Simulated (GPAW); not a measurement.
The system is Cd2SeS.

```
Cd Se S
1.0
     4.29765    0.00000    0.00000
    -2.14883    3.72188    0.00000
     0.00000    0.00000    7.00787
Cd Se S
2 1 1
Direct
  0.33333 0.66667 0.00964
  0.00000 0.00000 0.49023
  0.33333 0.66667 0.62575
  0.00000 0.00000 0.12238
```

The cell comes from a database or a generator and needn't be the stable form of this composition.

| Quantity | Value |
| --- | --- |
| Program | GPAW 26.7.0 |
| Task | relaxation of cell and atoms |
| Functional | PBEsol |
| Dispersion | D3(BJ) |
| Potentials or basis | PAW data sets generated in the run's folder for this functional |
| Cutoff | 600 eV |
| Basis | pw |
| k mesh | 5 × 5 × 3 |
| Occupations | fermi-dirac, width 0.05 eV |
| Spin | no spin polarisation |

At the start: pressure -4.7 GPa; volume 28.02 Å³/atom.

**Question.** How do energy, volume and symmetry change on relaxing?

**Answer.** Over 8 steps the energy falls by 39.6 meV/atom and the volume is 25.50 Å³/atom (-9.0 %); space group P3m1 (No. 156, to 0.05 Å).

Step by step:
```tsv
step	energy change (eV)	largest force (eV/Å)	pressure (GPa)	volume (Å³)
1	0.0000	0.0335	-4.66	112.09
2	-0.0272	0.0334	-4.31	111.12
3	-0.1546	0.0939	0.76	100.88
4	-0.1577	0.0682	-0.08	102.22
5	-0.1579	0.0612	-0.01	102.10
6	-0.1583	0.0257	0.09	101.90
7	-0.1584	0.0220	0.07	101.92
8	-0.1585	0.0176	0.02	102.00
```

Final structure:
```yaml
crystal:
  lattice:
    - [4.16400, 0.00000, 0.00000]
    - [-2.08200, 3.60613, 0.00000]
    - [0.00000, 0.00000, 6.79293]
  atoms:
    - { symbol: Cd, position: [0.33333, 0.66667, 0.01084] }
    - { symbol: Cd, position: [0.00000, 0.00000, 0.48873] }
    - { symbol: Se, position: [0.33333, 0.66667, 0.62735] }
    - { symbol: S, position: [0.00000, 0.00000, 0.12108] }
```

Caveat: the real-space grid changes only in steps as the cell moves.

The PBEsol+D3(BJ) cell relaxation behind this (4 atoms in its input) took 69 s (wall time) on one thread of AMD EPYC 9R45 (Zen 5). The host was shared, so the time is rough.
